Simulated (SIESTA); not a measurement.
**MnO2 under changes of volume**

One of the cells (9.253 Å³/atom); the others are scaled copies at fixed shape and fractional positions:

```
Mn O
1.0
     4.40042    0.00000    0.00000
     0.00000    4.40042    0.00000
     0.00000    0.00000    2.86708
Mn O
2 4
Cartesian
  2.2002 2.2002 1.4335
  0.0000 0.0000 0.0000
  3.5420 0.8585 1.4335
  3.0587 3.0587 0.0000
  0.8585 3.5420 1.4335
  1.3418 1.3418 0.0000
```

The cell is a database's computed one.

* Program: SIESTA 5.4.2
* Functional: LDA
* Potentials or basis: PseudoDojo 0.4 standard (LDA files)
* Basis: DZP (energy shift 0.003 Ry; two zetas on semicore shells)
* Grid cutoff: 800 Ry
* Energy shift: 0.003 Ry
* k mesh: 4 × 4 × 7
* Occupations: fermi-dirac, width 0.05 eV
* Spin: collinear spin, ferromagnetic start
* Starting moments: [4.0, 4.0, 0.0, 0.0, 0.0, 0.0] μB

| volume (Å³/atom) | energy over the lowest point (meV/atom) | pressure (GPa) | moment (μB per cell) | largest force (eV/Å) |
| --- | --- | --- | --- | --- |
| 8.698 | 0.00 | 1.4 | 3.86 | 0.418 |
| 8.883 | 1.29 | -1.9 | 4.73 | 0.204 |
| 9.068 | ? | ? | ? | ? |
| 9.253 | 11.58 | -9.0 | 5.67 | 0.030 |
| 9.438 | 23.87 | -12.8 | 5.81 | 0.121 |
| 9.623 | 40.75 | -16.5 | 5.88 | 0.202 |
| 9.808 | 61.67 | -19.7 | 5.93 | 0.278 |

Task: What does the run at 9.068 Å³/atom give?

Result: Energy over the lowest point 4.22 meV/atom; pressure -4.8 GPa; moment 5.43 μB per cell; largest force 0.069 eV/Å.

Worked out: A Birch-Murnaghan fit of order 3 (a polynomial in V^(-2/3)) to the other rows has its minimum at 8.74 Å³/atom with B0 = V·E''(V) = 92 GPa (rough, since the energies scatter) at fixed shape and positions, which overstates the stiffness. It gives 4.63 meV/atom at 9.068 Å³/atom, against the run's 4.22, and -dE/dV = -4.7 GPa, against -4.8. A parabola through the other rows of the moment, of slope 2.63 μB per Å³/atom there, gives 5.22 μB, against the run's 5.43.

Energies are extrapolated to zero smearing.

Caveats: some runs use coarse meshes; short orbitals over semicore shells can move pressures by several GPa; the basis of atomic orbitals isn't converged, which shifts pressures, moduli and gaps; only a ferromagnetic start was run, and an antiferromagnetic order may lie lower in energy.

Time and hardware: 7 timed runs behind this (LDA single point; inputs of 6 atoms) took 2.4 to 6.1 min of wall time each (median 3 min), on one thread of Arm Neoverse V1. Launch command: `siesta < MnO2.fdf > MnO2.out 2>&1`. The hosts were shared with other jobs.
